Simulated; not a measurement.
Input file:

```yaml
crystal:
  lattice:
    - [3.1517989702, 0.0, 0.0]
    - [0.0, 5.1384824291, 0.0]
    - [0.0, 0.0, 24.0984599195]
  atoms:
    - { symbol: Ga, position: [0.0, 0.0007023665, 0.3112232078] }
    - { symbol: "N", position: [0.0, 0.6242976335, 0.3112232078] }
    - { symbol: Ga, position: [0.5, 0.5007023665, 0.3489785663] }
    - { symbol: "N", position: [0.5, 0.1242976335, 0.3489785663] }
    - { symbol: Ga, position: [0.5, 0.0007023665, 0.4244892831] }
    - { symbol: "N", position: [0.5, 0.6242976335, 0.4244892831] }
    - { symbol: Ga, position: [0.0, 0.5007023665, 0.4622446416] }
    - { symbol: "N", position: [0.0, 0.1242976335, 0.4622446416] }
    - { symbol: Ga, position: [0.0, 0.0007023665, 0.5377553584] }
    - { symbol: "N", position: [0.0, 0.6242976335, 0.5377553584] }
    - { symbol: Ga, position: [0.5, 0.5007023665, 0.5755107169] }
    - { symbol: "N", position: [0.5, 0.1242976335, 0.5755107169] }
    - { symbol: Ga, position: [0.5, 0.0007023665, 0.6510214337] }
    - { symbol: "N", position: [0.5, 0.6242976335, 0.6510214337] }
    - { symbol: Ga, position: [0.0, 0.5007023665, 0.6887767922] }
    - { symbol: "N", position: [0.0, 0.1242976335, 0.6887767922] }
basis:
  ecutwfc: 420
kpoints:
  mp_grid: { grid: [8, 5, 1] }
hamiltonian:
  xc: lda
scf:
  occupations: { method: gaussian, width: 0.05 }
output:
  forces: true
  stress: true
  eigenvalues: true
  write_density: true
  write_potential: true
  elf: true
  volumetric_format: npy
efield:
  axis: 3
  dipole_correction: true
  ramp_width: 0.04
```

Run as
```bash
dft run input.yaml --threads 4 --pin off --max-ram 8192MiB --backend cpu --events-out ev --progress --plain --runs-dir out
```

Theory: DFT LDA, scalar-relativistic, plane waves, PAW.

Abridged output (iterations and final results):

```
SCF iter   1: F=—  HF=-32651.850021 eV  |F-HF|=—  |Δ(HF+E_count)|=         —  Δρ=1.06e-2  dr2=4.95e-1  ethr=1.77e-3  p=0.000 e·Å  D=1.45e-13 V/Å  ΔV_dip= 0.00 eV  dr2_dipole=1.55e-8  V_vac-E_F(+/−)=4.75/4.75 eV  ⟨swp⟩=6.2  Hψ=5434  notcnv=0  defer=92
efield: sawtooth ramp at fractional position 0.9800 (placed from the atoms, in the widest stretch of the axis that holds none; the zero of the levels goes with the place), width 0.0400; the density the first Hamiltonian is built on has a dipole p = 0.000 e·Å; the dipole correction subtracts the counter field D = 1.45e-13 V/Å, which shifts the + side's vacuum level by  0.00 eV against the − side's; the planar-averaged density in the ramp window peaks in size at 3.3e-5 e/Å³
SCF iter   2: F=—  HF=-32651.744119 eV  |F-HF|=—  |Δ(HF+E_count)|=   1.06e-1  Δρ=3.71e-3  dr2=4.95e-2  ethr=3.44e-4  p= 0.000 e·Å  D=-2.21e-5 V/Å  ΔV_dip=0.00 eV  dr2_dipole=1.25e-8  V_vac-E_F(+/−)=5.11/5.11 eV  ⟨swp⟩=3.0  Hψ=2011  notcnv=0  defer=156
SCF iter   3: F=—  HF=-32651.736791 eV  |F-HF|=—  |Δ(HF+E_count)|=   7.33e-3  Δρ=1.54e-3  dr2=6.68e-3  ethr=3.44e-5  p= 0.000 e·Å  D=-6.49e-6 V/Å  ΔV_dip=0.00 eV  dr2_dipole=1.39e-9  V_vac-E_F(+/−)=5.04/5.04 eV  ⟨swp⟩=2.0  Hψ=1956  notcnv=0  defer=156
SCF iter   4: F=—  HF=-32651.735761 eV  |F-HF|=—  |Δ(HF+E_count)|=   1.03e-3  Δρ=7.57e-4  dr2=1.52e-3  ethr=4.64e-6  p=0.000 e·Å  D=7.18e-7 V/Å  ΔV_dip= 0.00 eV  dr2_dipole=1.58e-10  V_vac-E_F(+/−)=5.05/5.05 eV  ⟨swp⟩=2.0  Hψ=1541  notcnv=0  defer=156
SCF iter   5: F=—  HF=-32651.735553 eV  |F-HF|=—  |Δ(HF+E_count)|=   2.08e-4  Δρ=1.87e-4  dr2=9.83e-5  ethr=1.06e-6  p= 0.000 e·Å  D=-5.85e-7 V/Å  ΔV_dip=0.00 eV  dr2_dipole=1.11e-11  V_vac-E_F(+/−)=5.06/5.06 eV  ⟨swp⟩=2.9  Hψ=2463  notcnv=0  defer=156
SCF iter   6: F=—  HF=-32651.735711 eV  |F-HF|=—  |Δ(HF+E_count)|=   1.58e-4  Δρ=4.80e-5  dr2=1.02e-5  ethr=6.83e-8  p=0.000 e·Å  D=7.35e-8 V/Å  ΔV_dip= 0.00 eV  dr2_dipole=7.58e-13  V_vac-E_F(+/−)=5.07/5.07 eV  ⟨swp⟩=2.0  Hψ=2371  notcnv=0  defer=156
SCF iter   7: F=—  HF=-32651.735713 eV  |F-HF|=—  |Δ(HF+E_count)|=   1.18e-6  Δρ=2.12e-5  dr2=1.54e-6  ethr=7.05e-9  p=0.000 e·Å  D=4.38e-8 V/Å  ΔV_dip= 0.00 eV  dr2_dipole=1.28e-13  V_vac-E_F(+/−)=5.07/5.07 eV  ⟨swp⟩=2.1  Hψ=2079  notcnv=0  defer=156
SCF iter   8: F=-32651.735713 eV  HF=-32651.735713 eV  |F-HF|=4.50e-8  |Δ(HF+E_count)|=   6.45e-7  Δρ=4.43e-6  dr2=8.62e-8  ethr=6.94e-11  p=0.000 e·Å  D=1.92e-7 V/Å  ΔV_dip= 0.00 eV  dr2_dipole=3.26e-12  V_vac-E_F(+/−)=5.07/5.07 eV  ⟨swp⟩=21.0  Hψ=13235  notcnv=0
SCF 1 converged in 8 iterations: F = -32651.735713 eV  dr2 = 8.62e-8
WARN: The output density's exchange-correlation potential varies sharply where the density is thin. Do not read a vacuum level from v_tot or v_xc, or from such a field of the output density. On a cell that repeats whose density bears no net charge and no dipole along the vacuum's axis use v_es (v_loc + v_h of the components); under efield.dipole_correction with no amplitude use v_es + v_field, which holds any external_charges[].barrier, or the levels of the report's work_function block, which leave it out; under a non-zero efield.amplitude the vacuum is tilted and has no level; on a cell that repeats and bears such a dipole with no correction it is tilted too, and efield.dipole_correction wi ...
SCF converged after 8 iterations
Free energy (F): -32651.735713 eV
Harris-Foulkes:  -32651.735713 eV  (|F-HF|=4.50e-8)
Internal energy: -32651.735713 eV  (E = F + TS)
E sigma→0 (E₀):  -32651.735713 eV
Fermi energy:    1.998586 eV
Dipole field:    D = -0.000002 V/Å  (p = -0.000003 e·Å, saw-weighted, corrected)
Work function:   Φ+ = 5.0719 eV   Φ− = 5.0718 eV
Levels:          The Fermi level and band energies are counted from a zero that moves with the ramp; work functions are not
--- Per-component energies (eV) ---
  E_band       = -1260.477970
  E_kinetic    = 1970.614645
  E_local      = -158206.766010  (includes V_loc(G=0)·N_el)
  E_nonlocal   = 3818.827449
  E_hartree    = 77873.793145
  E_xc         = -1019.910975
  E_vxc        = -1069.776907  (∫ρ·V_xc dr)
  E_paw        = -16276.402761  (= ΣΔE_a)
  E_vpaw       = -3520.970359  (= ΣTr[D̂ρ^β])
  E_aug_tail   = -0.000070  (compensation charges beyond the density's cutoff)
  E_efield     = 0.000000  (sawtooth field / dipole correction)
  E_vefield    = 0.000000  (∫n·V_field dr)
  E_ewald      = 59173.640671
  E_core_change = 14.468192  (= ΣΔE_core)
  E_smearing   =  0.000000  (= −TS)
--- Forces (eV/Å), atoms counted from 1 ---
  atom   1  Ga     0.00000000    -2.13232446     1.57165216
  atom   2  N      0.00000000     0.81122730     0.52542676
  atom   3  Ga     0.00000000     1.16050958    -1.58132443
  atom   4  N      0.00000000     0.49688088    -1.09908947
  atom   5  Ga     0.00000000    -0.47624351     0.25910209
  atom   6  N      0.00000000    -0.02034192     0.63454244
  atom   7  Ga     0.00000000     0.13439279    -0.19928453
  atom   8  N      0.00000000     0.02589220    -0.31852854
  atom   9  Ga     0.00000000     0.13439323     0.19927954
  atom  10  N      0.00000000     0.02589188     0.31853032
  atom  11  Ga     0.00000000    -0.47624409    -0.25910594
  atom  12  N      0.00000000    -0.02034215    -0.63454351
  atom  13  Ga     0.00000000     1.16051093     1.58132381
  atom  14  N      0.00000000     0.49688013     1.09909229
  atom  15  Ga     0.00000000    -2.13232790    -1.57165376
  atom  16  N      0.00000000     0.81122928    -0.52542790
--- Stress (GPa, compression-positive) ---
       -0.617479       0.000000       0.000000
        0.000000      -3.624952       0.000001
        0.000000       0.000001      -0.772181
  P = ⅓ Tr σ = -1.6715 GPa (-16.715 kbar)
--- Band table (eV; the first three rows and the last of 15) ---
  k-point 0: bands = ["-14.8419", "-14.5510", "-14.2970", "-14.0860", "-13.9319", "-13.8323", "-13.2049", "-13.2048", "-12.8154", "-12.8152", "-12.7800", "-12.7764", "-12.6514", "-12.6514", "-12.5959", "-12.5959", "-12.4620", "-12.4573", "-12.4481", "-12.4417", "-12.3485", "-12.3397", "-12.3274", "-12.3158", "-12.2804", "-12.2464", "-12.2212", "-12.1935", "-12.1765", "-12.1743", "-12.1628", "-12.1005", "-12.0741", "-12.0485", "-12.0287", "-11.9372", "-11.6400", "-11.6396", "-11.5953", "-11.5679", "-11.4952", "-11.4949", "-11.4906", "-10.8826", "-10.5281", "-10.2163", "-9.7584", "-9.6787", "-5.9548", "-5.3907", "-5.2487", "-4.7546", "-3.8698", "-3.3225", "-3.1009", "-2.2762", "-1.5905", "-1.5 ...
  k-point 1: bands = ["-14.7366", "-14.4942", "-14.2679", "-14.0639", "-13.9466", "-13.8352", "-13.1713", "-13.1713", "-12.8158", "-12.8157", "-12.7767", "-12.7733", "-12.6526", "-12.6525", "-12.5941", "-12.5941", "-12.4585", "-12.4451", "-12.4444", "-12.4429", "-12.3508", "-12.3500", "-12.3244", "-12.3118", "-12.2827", "-12.2664", "-12.2241", "-12.1914", "-12.1780", "-12.1766", "-12.1305", "-12.1179", "-12.0502", "-12.0371", "-12.0065", "-11.9280", "-11.6420", "-11.6417", "-11.5930", "-11.5746", "-11.4960", "-11.4958", "-11.4555", "-10.9636", "-10.8247", "-10.5872", "-10.0360", "-9.8336", "-5.4755", "-5.2280", "-4.7114", "-4.6030", "-4.1763", "-2.7712", "-2.6574", "-2.5397", "-1.4159", "-1. ...
  k-point 2: bands = ["-14.5055", "-14.4108", "-14.2029", "-14.0951", "-13.9306", "-13.8632", "-13.1114", "-13.1114", "-12.8164", "-12.8164", "-12.7669", "-12.7653", "-12.6564", "-12.6563", "-12.5912", "-12.5912", "-12.4495", "-12.4429", "-12.4421", "-12.4278", "-12.3515", "-12.3461", "-12.3121", "-12.2937", "-12.2903", "-12.2773", "-12.2020", "-12.1874", "-12.1838", "-12.1716", "-12.1396", "-12.0537", "-12.0506", "-12.0437", "-11.9415", "-11.8867", "-11.6453", "-11.6452", "-11.6237", "-11.5862", "-11.4974", "-11.4973", "-11.4965", "-11.3281", "-11.1935", "-10.8993", "-10.3751", "-10.1614", "-5.3987", "-4.9060", "-4.1798", "-3.6199", "-3.5539", "-3.2636", "-2.1060", "-1.7342", "-1.4201", "-1 ...
  k-point 14: bands = ["-14.1736", "-14.1734", "-13.9756", "-13.9223", "-13.7461", "-13.7415", "-13.0700", "-13.0700", "-12.7579", "-12.7578", "-12.7423", "-12.7422", "-12.6101", "-12.6098", "-12.4951", "-12.4914", "-12.4316", "-12.4181", "-12.3969", "-12.3796", "-12.3082", "-12.2533", "-12.2524", "-12.2521", "-12.1989", "-12.1967", "-12.1562", "-12.1534", "-12.1469", "-12.1409", "-12.0476", "-12.0381", "-11.8573", "-11.8562", "-11.7407", "-11.7338", "-11.6074", "-11.6071", "-11.5026", "-11.5005", "-10.7456", "-10.7292", "-10.7126", "-10.4754", "-10.3579", "-10.2960", "-9.5655", "-9.5603", "-5.5419", "-5.5332", "-5.3728", "-5.3605", "-5.0940", "-4.9042", "-4.5177", "-4.3528", "-2.3506", "-2. ...
```

The calculation finished and met its thresholds.

It took 19 s on 4 threads of Arm Neoverse V2 (shared host), peak memory 1.1 GiB.